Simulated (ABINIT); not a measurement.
Crystal: MgSe.

```
Se Mg
1.0
     0.00000    2.96893    2.96893
     2.96893    0.00000    2.96893
     2.96893    2.96893    0.00000
Se Mg
1 1
Direct
  0.75000 0.75000 0.75000
  0.00000 0.00000 0.00000
```

The cell comes from a database or a generator and needn't be the stable form of this composition.

Base run:

```yaml
Program: ABINIT 10.8.3 (patched build)
Functional: PBE-EpsX
Potentials_or_basis: SG15 NC PBE v1.2
Cutoff: 871 eV
k_mesh: 6 × 6 × 6
Occupations: fermi-dirac, width 0.05 eV
Spin: no spin polarisation
```

Its results: band gap on the k mesh 4.10 eV, direct.

The run is repeated on the same cell with these changes: functional from PBE-EpsX to PBE; potentials or basis from SG15 NC PBE v1.2 to PseudoDojo NC SR PBE v0.4.1 standard; cutoff from 871 eV to 1088 eV; valence electrons from 16 to 26. What comes out?

Band gap on the k mesh 2.65 eV, direct.

Caveats: exact exchange is summed on a coarse mesh, which widens gaps by tenths of an eV (some runs).

Wall time of the runs with 2 atoms in the input: PBE single point, 9.9 s; PBE-EpsX single point, 9.8 min. They ran on 4 MPI ranks of Arm Neoverse V2. Launch command: `mpirun --bind-to none -np 4 abinit run.abi > log 2>&1`. Each time covers all that its run computed. The hosts were shared with other jobs, which can slow a run.
